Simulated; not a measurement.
A plane-wave DFT run (scalar-relativistic PAW potentials unless the input names others): input and command.

```yaml
crystal:
  lattice:
    - [2.5539396017, 0.0, 0.0]
    - [-1.2769698009, 2.2117765748, 0.0]
    - [0.0, 0.0, 4.226855]
  atoms:
    - { symbol: B, position: [0.6666666667, 0.3333333333, 0.999724] }
    - { symbol: B, position: [0.3333333333, 0.6666666667, 0.499724] }
    - { symbol: "N", position: [0.6666666667, 0.3333333333, 0.5543012445] }
    - { symbol: "N", position: [0.3333333333, 0.6666666667, 0.0543012445] }
basis:
  ecutwfc: 420
kpoints:
  mp_grid: { grid: [12, 12, 6] }
hamiltonian:
  xc: pbesol
scf:
  occupations: { method: gaussian, width: 0.05 }
  max_iter: 50
output:
  forces: true
  eigenvalues: true
  stress: true
total_charge: 0.5
```

```bash
dft run input.yaml --threads 1 --pin off --max-ram 2560MiB --backend cpu --events-out ev --progress --plain --runs-dir out
```

Abridged log:
```
Pseudopotentials: kind: paw
Pseudopotential: B, paw, valence charge 3, recommended cutoff 420 eV (normal)
Pseudopotential: N, paw, valence charge 5, recommended cutoff 420 eV (normal)
Functional definition: PBEsol
Crystal: 4 atoms, lattice volume = 23.876 Å³
Basis set: ecut = 420 eV, 465 PW (Γ), exchange–correlation on 36×36×60 points (8 copies of the dense FFT grid, shifted against one another)
Bands: 12, of which v1, the nominal top of the filled ones, is band 8 counted from 1 (7 counted from 0)
Symmetry: 12 space group operations
Space group: P63mc (ITA 186), of the structure as read, at distance tolerance 2.9e-5 Å
k-points: 76 of 864 (time reversal used)
Initial density: superposition of atomic densities (neutral atoms scaled as one to the charged cell's electrons: chi_scale 0, normalization atom), corrected by the library's trained network
Initial wavefunctions: pseudopotential atomic-orbital guess
Functional: x = pbesol(κ = 0.804, μ = 0.12345679), c = pbesol(β = 0.046)
SCF iter   1: F=—  HF=-1072.055905 eV  |F-HF|=—  |Δ(HF+E_count)|=         —  Δρ=3.56e-2  dr2=1.34e-1  ethr=1.77e-3  ⟨swp⟩=5.2  Hψ=4931  notcnv=0
SCF iter   2: F=—  HF=-1072.011132 eV  |F-HF|=—  |Δ(HF+E_count)|=   4.48e-2  Δρ=1.44e-2  dr2=1.63e-2  ethr=8.66e-4  ⟨swp⟩=2.2  Hψ=1873  notcnv=0  defer=18
SCF iter   3: F=—  HF=-1072.005916 eV  |F-HF|=—  |Δ(HF+E_count)|=   5.22e-3  Δρ=2.16e-3  dr2=2.85e-4  ethr=1.05e-4  ⟨swp⟩=3.0  Hψ=1761  notcnv=0  defer=18
SCF iter   4: F=—  HF=-1072.005925 eV  |F-HF|=—  |Δ(HF+E_count)|=   8.93e-6  Δρ=3.00e-4  dr2=5.13e-6  ethr=1.84e-6  ⟨swp⟩=2.7  Hψ=1549  notcnv=0  defer=18
SCF iter   5: F=—  HF=-1072.005922 eV  |F-HF|=—  |Δ(HF+E_count)|=   2.88e-6  Δρ=2.03e-5  dr2=4.48e-8  ethr=3.31e-8  ⟨swp⟩=2.0  Hψ=1405  notcnv=0  defer=18
SCF iter   6: F=-1072.005922 eV  HF=-1072.005922 eV  |F-HF|=3.47e-10  |Δ(HF+E_count)|=   4.99e-9  Δρ=3.17e-6  dr2=9.31e-10  ethr=2.89e-10  ⟨swp⟩=3.3  Hψ=3674  notcnv=0
SCF 1 converged in 6 iterations: F = -1072.005922 eV  dr2 = 9.31e-10
SCF converged after 6 iterations
Free energy (F): -1072.005922 eV
Harris-Foulkes:  -1072.005922 eV  (|F-HF|=3.47e-10)
Internal energy: -1072.005193 eV  (E = F + TS)
E sigma→0 (E₀):  -1072.005558 eV
Entropy (-TS):   -0.000729 eV (-0.182 meV/atom)
Fermi energy:    10.055856 eV
--- Forces (eV/Å), atoms counted from 1 ---
  atom   1  B      0.00000000     0.00000000    -1.50500438
  atom   2  B      0.00000000     0.00000000    -1.50500438
  atom   3  N      0.00000000     0.00000000     1.50499576
  atom   4  N      0.00000000     0.00000000     1.50499576
--- Stress (GPa, compression-positive) ---
       24.088177       0.000000       0.000000
        0.000000      24.088177       0.000000
        0.000000       0.000000      38.445815
  P = ⅓ Tr σ = 28.8741 GPa (288.741 kbar)
```

**Question.** What should be changed?

**Answer.** The fault is a net charge on a solid that should be neutral, 0.5 electrons a cell too few, offset by a uniform background, so that energy and pressure hang on that convention (total_charge: not typed → 0.5, the first being the value of the sound run). Setting it back cures it. The run converged all the same, with a total energy on another zero, pressure 28.87 GPa (with the neutralising background of the charged cell), largest force 1.505 eV/Å, no gap on the mesh, so convergence alone doesn't show that an input is right. A reference run from the same start on usual settings converged with pressure 11.23 GPa, largest force 2.427 eV/Å, gap on the mesh 3.79 eV.

Time: 4.6 s on 1 thread of Intel(R) Xeon(R) Processor @ 2.50GHz (Skylake/Cascade Lake), on a shared host, peak memory 0.32 GiB.